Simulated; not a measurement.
# Mn₂B: do energies and stresses tell the same story?

The calculation used DFT PBE, scalar-relativistic, plane waves, PAW.

Cutoff 420 eV; k points 12×12×12 on the computed 6-atom cell (Γ-centred); Gaussian smearing, width 0.10 eV; no spin polarisation.

Relaxed cell: I4/mcm, a = 5.056 Å, b = 5.056 Å, c = 4.108 Å, α = 90.00°, β = 90.00°, γ = 90.00°, 6 atoms in the primitive cell. Whether it is the stable form of this composition wasn't checked.

Energies at zero smearing and pressures from the stress tensor, at volumes with shape and atoms relaxed:
| V (Å³/atom) | E − E(first) (meV/atom) | P (GPa) |
| --- | --- | --- |
| 7.702 | 0.00 | 53.67 |
| 7.965 | -73.74 | 36.88 |
| 8.227 | -122.05 | 22.58 |
| 8.490 | -148.71 | 10.39 |
| 8.752 | -156.91 | 0.00 |
| 9.015 | -149.35 | -8.86 |
| 9.278 | -128.37 | -16.42 |
| 9.628 | -82.89 | -24.77 |

Problem. Check P = −dE/dV between neighbouring volumes, and get the bulk modulus from the pressures alone.

Solution. With 1 eV/Å³ = 160.2 GPa:
```
middle V (Å³/atom)  −ΔE/ΔV (GPa) mean P (GPa)
             7.833        44.992        45.272
             8.096        29.481        29.728
             8.359        16.269        16.486
             8.621         5.003         5.196
             8.884        -4.610        -4.431
             9.146       -12.806       -12.642
             9.453       -20.814       -20.593
```

The two differ by 0.28 GPa at most. The mean of two end pressures misses the average over a step by about ΔV² P″/12, up to 0.22 GPa here; with that taken off 0.07 GPa remains. The stress is the derivative of the free energy, not of the energy at zero smearing, and with free energies 0.01 GPa remains. Around V = 8.752 Å³/atom, the two neighbours give B = −V ΔP/ΔV = 8.752 × 19.26 / 0.525 = 320.9 GPa, against B0 = 319.6 GPa from the Birch–Murnaghan fit of the energies.

A ferromagnetic start lost its moments in a first run, so spin was left out; other magnetic orders weren't tried.

Cost: 9 runs of about 14 core-minutes in all, on Arm Neoverse V1 (shared hosts).